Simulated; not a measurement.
## Stress against strain in NbN

```yaml
crystal:
  lattice:
    - [0.00000, 2.19450, 2.19450]
    - [2.19450, 0.00000, 2.19450]
    - [2.19450, 2.19450, 0.00000]
  atoms:
    - { symbol: Nb, position: [0.50000, 0.50000, 0.50000] }
    - { symbol: N, position: [0.00000, 0.00000, 0.00000] }
```

Atom numbers follow the list: Nb1, N2.

The geometry is COD entry 1538667, unchecked; take it as a test cell.

These are results of DFT, LDA, all-electron LAPW, scalar-relativistic, not measurements.

Sampling and basis: a Γ-centred 13×13×13 k mesh, Fermi–Dirac smearing of 0.08 eV, basis error target 0.25 meV/atom, no spin polarisation.

The strain is applied along the Cartesian axes of the cell as listed (the other components stay zero). Fractional coordinates are held (clamped ions).

σ is the change of stress from the unstrained cell, whose pressure is -7.66 GPa (positive in compression); in σ tension is positive, so slopes are stress–strain coefficients at that pressure. In a metal the k mesh adds noise.

Only quantities that a quadratic follows smoothly over the whole series are listed; rougher ones are left out.

```tsv
εzz	σzz (GPa)	σxx (GPa)
-0.0300	-25.58	-3.94
-0.0200	-16.24	-2.45
-0.0100	-7.70	-1.16
0.0000	0.00	0.00
0.0100	6.78	1.11
0.0300	17.33	3.48
```

Task: Fit the series and read off the stiffness at zero strain.

Result: Least-squares fits y = p0 + p1 x + p2 x² to the rows give σzz (GPa): p1 = 717, p2 = -4600; σxx (GPa): p1 = 122, p2 = -260. So C11 = 717 GPa and C12 = 122 GPa, which gives B = (C11 + 2 C12)/3 = 320 GPa.

Task: One run, at εzz = 0.0200, is withheld. Predict its row.

Result: The fits give 12.49, 2.35; the run gave 12.57, 2.25.

Cost: 7 timed runs behind this (inputs of 2 atoms) took 26 to 54 s of wall time each (median 27 s), on one thread of Arm Neoverse N1 or Intel Xeon 6975P-C (Granite Rapids). Launch command: `dft run input.yaml --threads 1 --pin off --max-ram 3072MiB --backend cpu --events-out ev --progress --plain --runs-dir out`. The hosts were shared with other jobs. The program was a development build.
